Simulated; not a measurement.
Input and command of a calculation (plane waves; scalar-relativistic PAW potentials unless the input names others):

```yaml
crystal:
  lattice:
    - [0.0, 2.72982842, 2.72982842]
    - [2.72982842, 0.0, 2.72982842]
    - [2.72982842, 2.72982842, 0.0]
  atoms:
    - { symbol: Ga, position: [0.0, 0.0, 0.0] }
    - { symbol: P, position: [0.75, 0.75, 0.75] }
  symmetry: { detect: false }
basis:
  ecutwfc: 420
kpoints:
  mp_grid: { grid: [8, 8, 8] }
hamiltonian:
  xc: pbe
scf:
  occupations: { method: tetrahedron_uncorrected }
  algorithm: direct_min
output:
  forces: true
  eigenvalues: true
  stress: true
```

```bash
dft run input.yaml --threads 1 --pin off --max-ram 1331MiB --backend cpu --events-out ev --progress --plain --runs-dir out
```

Abridged log:
```
Error: inconsistent input (scf.algorithm, scf.occupations.method): direct minimisation with tetrahedron occupations — the free energy that is minimised is that of smeared or fixed occupations, and a tetrahedron fill has neither; use a smearing scheme or fixed occupations, or the default algorithm without scf.convergence.dm_fallback
```

Apart from outputs and empty bands, the input differs from a reference run on usual settings in scf.occupations.width: 0.02 → not typed; scf.occupations.method: "gaussian" → "tetrahedron_uncorrected"; crystal.symmetry: not typed → {"detect": false}; scf.algorithm: not typed → "direct_min". The reference, at the same geometry (not necessarily relaxed), gave pressure 2.07 GPa, largest force 0.000 eV/Å, gap on the mesh 1.65 eV. The program refused this input.